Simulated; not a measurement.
# One relaxed cell of NaSb at several levels

A database entry relaxed whole under r2SCAN at zero pressure (P2_1/c, No. 14):

```
Na Sb
1.0
     6.78592    0.00000    0.02201
     0.00000    6.33821    0.00000
    -5.73415    0.00000   11.08217
Na Sb
8 8
Direct
  0.22909 0.39986 0.32624
  0.77091 0.89986 0.17376
  0.77091 0.60014 0.67376
  0.22909 0.10014 0.82624
  0.23359 0.66314 0.04078
  0.76641 0.16314 0.45922
  0.76641 0.33686 0.95922
  0.23359 0.83686 0.54078
  0.30637 0.90243 0.29618
  0.69363 0.40243 0.20382
  0.69363 0.09757 0.70382
  0.30637 0.59757 0.79618
  0.29290 0.16199 0.10493
  0.70710 0.66199 0.39507
  0.70710 0.83801 0.89507
  0.29290 0.33801 0.60493
```

Its volume is 29.84 Å³ an atom, +0.1 % against the entry's 29.80, which is old or was flagged in a check.

Single points on this cell with plane-wave PAW DFT (r2SCAN 500 eV, hybrids 420 eV; fermi-dirac occupations of width 0.020 eV; no moments): r2SCAN on a 6×4×4 Γ-centred mesh; r2SCAN with spin-orbit coupling on a 2×2×2 Γ-centred mesh; HSE06 on a 2×2×2 Γ-centred mesh; PBE0 on a 2×2×2 Γ-centred mesh.

**Question.** How do gap, pressure and charges move from level to level?

**Answer.** The runs give:

```
                          level               gap (eV), or kind  pressure (GPa)  Bader charge of Na (e)  Bader charge of Sb (e)
                         r2SCAN                            0.71             0.0                   +0.83                   -0.83
r2SCAN with spin-orbit coupling                            0.71             0.1                   +0.83                   -0.83
                          HSE06  its mesh misses the band edges            -0.1                   +0.82                   -0.82
                           PBE0  its mesh misses the band edges            -0.1                   +0.82                   -0.82
```

Under r2SCAN the gap is 0.71 eV, over mesh and band path. Spin-orbit coupling moves the r2SCAN gap by +0.00 eV.

Caveats: the relaxation kept the start's symmetry; hybrid pressures are good to a few tenths of a GPa; pressure is positive in compression.

Run times: 5 timed runs behind this (inputs of 16 atoms) needed 2.4 to 10 min of wall time each (median 3.2 min), on 6 threads of Intel Xeon Platinum 8259CL (Skylake/Cascade Lake). Launch command: `dft run input.yaml --threads 6 --pin off --max-ram 14336MiB --backend cpu --events-out ev --progress --plain --runs-dir out`. The hosts were shared, so the times are rough. The program was a development build.
